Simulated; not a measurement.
Input and command of a plane-wave DFT calculation:

```yaml
crystal:
  lattice:
    - [0.0, 2.5612632671, 2.5612632671]
    - [2.5612632671, 0.0, 2.5612632671]
    - [2.5612632671, 2.5612632671, 0.0]
  atoms:
    - { symbol: Pb, position: [0.0, 0.0, 0.0] }
    - { symbol: O, position: [0.25, 0.25, 0.25] }
    - { symbol: O, position: [0.75, 0.75, 0.75] }
basis:
  ecutwfc: 420
kpoints:
  mp_grid: { grid: [6, 6, 6] }
hamiltonian:
  xc: pbe
scf:
  occupations: { method: gaussian, width: 0.1 }
output:
  forces: true
  stress: true
  eigenvalues: true
relax:
  adjacent_minimum: "off"
  f_tol: 0.05
  max_steps: 80
  cell: { stress_tol: 0.5 }
```

```bash
dft run input.yaml --threads 2 --pin off --max-ram 5120MiB --backend cpu --events-out ev --progress --plain --runs-dir out
```

Processor: Arm Neoverse V1, 2 threads, on a host shared with other jobs.

Q: Estimate time, memory and problem size.

A: About 3.1 s on 2 threads of Arm Neoverse V1, with other jobs on the host, peak memory 0.29 GiB. It solves 17 bands at 16 k points (the mesh reduced by the symmetry that the task leaves, which can be less than the crystal's) with about 749 plane waves (on the last cell), in 31 SCF iterations over 6 ionic steps.
